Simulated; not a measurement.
## Energy ranking of NdAlO₃ structures

Theory: DFT PBE, scalar-relativistic, plane waves, PAW, and for the lanthanide a 4f-in-core norm-conserving potential. All cells share a 660 eV cutoff and Γ-centred k meshes spaced at most about 0.3 Å⁻¹ (2π included). No spin polarisation.

The zero of energy is the elements' standard structures at the same level (O₂ as a molecule); no fitted shifts are applied.

These are static total energies at zero pressure. The comparison covers the computed candidates alone. Kohn–Sham gaps at this level usually fall short of measured ones.

Invented guesses and database cells were relaxed alike, and ends that match in structure were merged. ΔE counts from the first row. Coordination counts O atoms around Al and Nd (those within 1.25 times the shortest such distance or 1.15 times the sum of covalent radii, 1.27 where that leaves under three; a plus sign parts nearer from farther groups). The ends were matched against large subsets of the Crystallography Open Database and the Materials Project, so a missing match doesn't prove that a structure is unreported.

```
#                                reached from               type and space group  atoms  Å³/atom    coordination  ΔE (meV/atom)  gap on mesh (eV)                      in databases
1                  a cell as deposited in COD                     R-3c (No. 167)     10     10.9  Nd 3+6+3, Al 6              0              4.43                               COD
2  CsAuBr3 type (I4/mmm), changed on relaxing  cubic perovskite, Pm-3m (No. 221)      5     10.8     Nd 12, Al 6             30              2.85  matches a Materials Project cell
3                                 random cell                   P6_3mc (No. 186)     10     12.2    Nd 3+6, Al 6            218              4.22                          no match
```

The lowest: Space group R-3c (No. 167), trigonal, a = 5.382 Å, c = 13.005 Å. Nd is surrounded by 3 O at 2.39 Å, 6 O at 2.68 Å, 3 O at 2.99 Å and 8 Al at 3.25–3.29 Å; Al has 6 O at 1.92 Å and 8 Nd at 3.25–3.29 Å; around O lie 2 Al at 1.92 Å, 1 Nd at 2.39 Å, 2 Nd at 2.68 Å and 8 O at 2.68–2.74 Å. Its energy over the elements is −3.225 eV/atom. It is a structure that the Crystallography Open Database (COD) lists.

Space group R-3c:H (No. 167). a = 5.382 Å, b = 5.382 Å, c = 13.005 Å, α = 90.00°, β = 90.00°, γ = 120.00°
```json
{"atom": "Nd", "site": "6a", "symmetry": "32", "x": "0.3333", "y": "0.6667", "z": "0.9167"}
{"atom": "Al", "site": "6b", "symmetry": "-3.", "x": "0.0000", "y": "0.0000", "z": "0.0000"}
{"atom": "O", "site": "18e", "symmetry": ".2", "x": "0.5550", "y": "0.5550", "z": "0.2500"}
```

The second: Space group Pm-3m (No. 221), cubic, a = 3.774 Å. Around Nd lie 12 O at 2.67 Å and 8 Al at 3.27 Å; Al has 6 O at 1.89 Å and 8 Nd at 3.27 Å; around O lie 2 Al at 1.89 Å, 4 Nd at 2.67 Å and 8 O at 2.67 Å. Counting O atoms around Al and Nd, the first has Nd 3+6+3, Al 6 and the second has Nd 12, Al 6. Cells relaxed within their symmetry can be saddle points.

```
Nd Al O
1.0
     3.77448    0.00000    0.00000
     0.00000    3.77448    0.00000
     0.00000    0.00000    3.77448
Nd Al O
1 1 3
Cartesian
  1.8872 1.8872 1.8872
  0.0000 0.0000 0.0000
  0.0000 1.8872 0.0000
  1.8872 0.0000 0.0000
  0.0000 0.0000 1.8872
```

Some candidate types were left out of the draw beforehand, so a known form may be missing.

The lanthanide is trivalent by construction, without f bands, f moments or other valences. The reference runs of the other elements, and any phases without the lanthanide, used 420 eV, which shifts energies against them by under 10 meV/atom. The lanthanide's reference is the lowest of its hcp, dhcp and fcc cells.
